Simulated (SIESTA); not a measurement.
# CuO (Tenorite) (C2/c) in SIESTA: further runs, part 2 of 2

SIESTA 5.4.2.

**3. Band structure, AM05**

CuO.fdf reads:

```
SystemName                      Tenorite
SystemLabel                     CuO
NumberOfSpecies                 2
NumberOfAtoms                   4
%block ChemicalSpeciesLabel
  1  29 Cu
  2   8 O
%endblock ChemicalSpeciesLabel

LatticeConstant                 1.0 Ang
%block LatticeVectors
     2.3418500000    -1.7113000000     0.0000000000
     2.3418500000     1.7113000000     0.0000000000
    -0.8500274268     0.0000000000     5.0578693947
%endblock LatticeVectors
AtomicCoordinatesFormat         Fractional
%block AtomicCoordinatesAndAtomicSpecies
     0.5000000000     0.0000000000     0.5000000000  1  Cu
     0.0000000000     0.5000000000     0.0000000000  1  Cu
     0.4184000000     0.5816000000     0.7500000000  2  O
     0.5816000000     0.4184000000     0.2500000000  2  O
%endblock AtomicCoordinatesAndAtomicSpecies

%block kgrid.MonkhorstPack
   10   0   0  0.0
    0  10   0  0.0
    0   0   5  0.0
%endblock kgrid.MonkhorstPack
XC.Functional                   GGA
XC.Authors                      AM05
PAO.BasisSize                   DZP
PAO.EnergyShift                 0.003 Ry
Mesh.Cutoff                     800 Ry
OccupationFunction              FD
ElectronicTemperature           0.05 eV
MaxSCFIterations                120
SCF.MustConverge                false
SCF.Mixer.Method                Pulay
SCF.Mixer.Weight                0.25
SCF.Mixer.History               8
SCF.DM.Tolerance                5.0e-05
SCF.H.Tolerance                 1.0e-03 eV
WriteForces                     true
Charge.Mulliken                 end
Charge.Hirshfeld                end
Charge.Voronoi                  end
SaveRho                         true
SaveElectrostaticPotential      true
BandLinesScale                  ReciprocalLatticeVectors
%block BandLines
    1    0.000000   0.000000   0.000000  \Gamma
   12   -0.500000  -0.500000   0.000000  Y
    4   -0.524785  -0.524785   0.327510  F
    2   -0.500000  -0.500000   0.500000  L
    4   -0.633508  -0.366492   0.500000  I
    1   -0.366492   0.366492   0.500000  I1
   12    0.000000   0.000000   0.500000  Z
   11   -0.475215  -0.475215   0.672490  F1
    1   -0.500000  -0.500000   0.000000  Y
    4   -0.612732  -0.387268   0.000000  X1
    1   -0.387268   0.387268   0.000000  X
   13    0.000000   0.000000   0.000000  \Gamma
   10   -0.500000   0.000000   0.000000  N
    1   -0.500000   0.000000   0.500000  M
   11    0.000000   0.000000   0.000000  \Gamma
%endblock BandLines
%block PAO.Basis
  Cu 5
  n=3 0 2
    2.374 0.000
  n=4 0 2
    7.239 0.000
  n=3 1 2
    2.662 0.000
  n=4 1 1
    7.239
  n=3 2 2
    4.927 0.000
%endblock PAO.Basis
```

Potentials or basis: PseudoDojo 0.4 standard (PBEsol files), DZP (energy shift 0.003 Ry; two zetas on semicore shells).

Launch:

```
siesta < CuO.fdf > CuO.out 2>&1
```

CuO.out:

```text
Version         : 5.4.2

[... 6 lines left out ...]
 NOTE: Please see the manual for full details and compatibility measures.

reinit: Reading from standard input
reinit: Dumping input in INPUT_TMP.91500
************************** Dump of input data file ****************************
SystemName                      Tenorite
SystemLabel                     CuO
NumberOfSpecies                 2
NumberOfAtoms                   4
%block ChemicalSpeciesLabel
  1  29 Cu
  2   8 O
%endblock ChemicalSpeciesLabel
LatticeConstant                 1.0 Ang
%block LatticeVectors
     2.3418500000    -1.7113000000     0.0000000000
     2.3418500000     1.7113000000     0.0000000000
    -0.8500274268     0.0000000000     5.0578693947
%endblock LatticeVectors
AtomicCoordinatesFormat         Fractional
%block AtomicCoordinatesAndAtomicSpecies
     0.5000000000     0.0000000000     0.5000000000  1  Cu
     0.0000000000     0.5000000000     0.0000000000  1  Cu
     0.4184000000     0.5816000000     0.7500000000  2  O
     0.5816000000     0.4184000000     0.2500000000  2  O
%endblock AtomicCoordinatesAndAtomicSpecies
%block kgrid.MonkhorstPack
   10   0   0  0.0
    0  10   0  0.0
    0   0   5  0.0
%endblock kgrid.MonkhorstPack
XC.Functional                   GGA
[... 763 lines left out ...]
               3dxz    3dx2-y2 3dxy    3dyz    3dz2    3dxz    3dx2-y2
   1 18.265   1.938   0.040   0.704  -0.302   1.949   1.947   1.947   0.057
              0.058   0.057   0.122   0.148   0.172   1.772   1.661   1.797

              1.571   1.776   0.157   0.176   0.178   0.165   0.173
   2 18.265   1.938   0.040   0.704  -0.302   1.949   1.947   1.947   0.057
              0.058   0.057   0.122   0.148   0.172   1.772   1.661   1.797

              1.571   1.776   0.157   0.176   0.178   0.165   0.173

Species: O
Atom  Qatom  Qorb
               2s      2s      2py     2pz     2px     2py     2pz     2px
               3Pdxy   3Pdyz   3Pdz2   3Pdxz   3Pdx2-y2
   3  6.735   1.917  -0.074   1.851   1.907   1.869  -0.223  -0.296  -0.263
              0.009   0.009   0.010   0.011   0.009
   4  6.735   1.917  -0.074   1.851   1.907   1.869  -0.223  -0.296  -0.263
              0.009   0.009   0.010   0.011   0.009

mulliken: Qtot =       50.000

Mulliken Atomic Populations:
Atom #   charge [q] valence [e]  Species
     1     0.735252   18.264748  Cu
     2     0.735248   18.264752  Cu
     3    -0.735250    6.735250  O
     4    -0.735250    6.735250  O
 Total    -0.000000

Hirshfeld Atomic Populations:
Atom #   charge [q] valence [e]  Species
     1     0.389434   18.610566  Cu
     2     0.389430   18.610570  Cu
     3    -0.389433    6.389433  O
     4    -0.389433    6.389433  O
 Total    -0.000002

Voronoi Atomic Populations:
Atom #   charge [q] valence [e]  Species
     1     0.500910   18.499090  Cu
     2     0.500906   18.499094  Cu
     3    -0.500909    6.500909  O
     4    -0.500909    6.500909  O
 Total    -0.000002

Job completed
```

Hardware: 1 thread of Intel Xeon 6975P-C (Granite Rapids), shared host.

What came out:

```
Free energy            : -11197.6301 eV
Pressure               : -1.3 GPa
Largest force          : 0.221 eV/Å
Band gap on the k mesh : none (metal or under the smearing width)
Hirshfeld charges      : Cu +0.39; O -0.39 e
Voronoi charges        : Cu +0.50; O -0.50 e
```

Forces in eV/Å, atoms in the order of the input:
```
Cu   0.000  0.000  0.000
Cu   0.000  0.000  0.000
O    0.000 -0.221  0.000
O    0.000  0.221  0.000
```

Levels at the corners of the path, in eV from the Fermi level:
```tsv
point	band 21	band 22	band 23	band 24	band 25	band 26	band 27	band 28	band 29	band 30
Γ	-2.37	-2.19	-2.12	-1.62	0.25	0.96	1.81	6.09	8.43	15.42
Y	-2.11	-2.09	-1.76	-1.13	-0.55	1.09	3.39	8.47	8.91	10.43
F	-1.85	-1.81	-1.33	-1.24	-0.63	0.17	4.33	6.48	9.94	10.28
L	-1.61	-1.61	-1.20	-1.20	-0.46	-0.46	5.37	5.37	10.07	10.07
I	-1.77	-1.77	-1.40	-1.40	-0.31	-0.31	6.02	6.02	9.98	9.98
I1	-1.77	-1.77	-1.40	-1.40	-0.31	-0.31	6.02	6.02	9.98	9.98
Z	-2.20	-2.20	-1.45	-1.45	0.24	0.24	4.03	4.03	12.43	12.43
F1	-1.85	-1.81	-1.33	-1.24	-0.63	0.17	4.33	6.48	9.94	10.28
Y	-2.11	-2.09	-1.76	-1.13	-0.55	1.09	3.39	8.47	8.91	10.43
X1	-2.07	-1.98	-1.44	-1.26	-1.22	0.90	4.95	7.52	8.98	10.27
X	-2.07	-1.98	-1.44	-1.26	-1.22	0.90	4.95	7.52	8.98	10.27
Γ	-2.37	-2.19	-2.12	-1.62	0.25	0.96	1.81	6.09	8.43	15.42
N	-2.02	-1.54	-1.45	-1.34	-0.01	0.26	5.04	6.57	7.23	11.55
M	-2.20	-2.12	-1.70	-1.53	-0.05	0.77	5.21	7.01	8.31	9.06
Γ	-2.37	-2.19	-2.12	-1.62	0.25	0.96	1.81	6.09	8.43	15.42
```

Caveat: Mulliken charges of long-ranged orbitals can have an unphysical sign; short orbitals over semicore shells can move pressures by several GPa; the potentials were made for another functional, which shifts forces and pressure; the basis of atomic orbitals isn't converged, which shifts pressures, moduli and gaps; the run has no spin polarisation; semilocal functionals often make such compounds metallic where correlation or magnetic order opens a gap, which also shifts bond lengths. With open d or f shells a metallic result of AM05 can be an artefact of self-interaction; +U or a hybrid may open a gap.
